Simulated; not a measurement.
Crystal: MnSe.

```
Se Mn
1.0
     0.00000    2.73429    2.73429
     2.73429    0.00000    2.73429
     2.73429    2.73429    0.00000
Se Mn
1 1
Direct
  0.50000 0.50000 0.50000
  0.00000 0.00000 0.00000
```

The cell is a database's computed one.

```yaml
Program: an electronic-structure code
Task: relaxation of cell and atoms
Functional: PBEsol
Dispersion: D4
Potentials_or_basis: built-in PAW
Cutoff: "420 eV (not typed: the program's choice for these potentials)"
k_mesh: 8 × 8 × 8
Occupations: fermi-dirac, width 0.05 eV
Spin: collinear spin, ferromagnetic start
Starting_moments: "[0.0, 4.0] μB"
```

At the start: volume 20.44 Å³/atom.

Problem. Where does the relaxation end?

Solution. It ends after 5 steps and the volume is 17.44 Å³/atom (-14.7 %); space group Fm-3m (No. 225, to 0.05 Å); moment 4.29 μB per cell.

The path:
```csv
step,energy change (eV),largest force (eV/Å),volume (Å³)
1,0.0000,0.0000,40.89
2,-0.1486,0.0000,35.19
3,-0.1489,0.0000,35.02
4,-0.1490,0.0000,34.88
5,-0.1476,0.0000,34.88
```

Final structure:
```cif
data_structure
_symmetry_space_group_name_H-M 'P 1'
_symmetry_Int_Tables_number 1
_cell_length_a 3.6674
_cell_length_b 3.6674
_cell_length_c 3.6674
_cell_angle_alpha 60.000
_cell_angle_beta 60.000
_cell_angle_gamma 60.000
_cell_volume 34.88
loop_
_atom_site_label
_atom_site_type_symbol
_atom_site_fract_x
_atom_site_fract_y
_atom_site_fract_z
_atom_site_occupancy
Se1 Se 0.50000 0.50000 0.50000 1
Mn1 Mn 0.00000 0.00000 0.00000 1
```

Caveat: the plane-wave basis is chosen anew once the cell has moved, so the energies of steps on either side of that aren't comparable; a cell with one magnetic atom can't hold antiferromagnetic order, which such compounds often take; the PAW data sets come from PBE, with cores solved anew for the run's functional, which leaves a small shift of forces and pressure.

Cost: the PBEsol+D4 cell relaxation behind this (2 atoms in its input) took 9.1 s on 2 threads of Arm Neoverse V1, with a peak memory of 0.37 GiB. The command was `dft run input.yaml --threads 2 --pin off --max-ram 5632MiB --backend cpu --events-out ev --progress --plain --runs-dir out`. The host was shared, so the time is rough. The program was a development build.
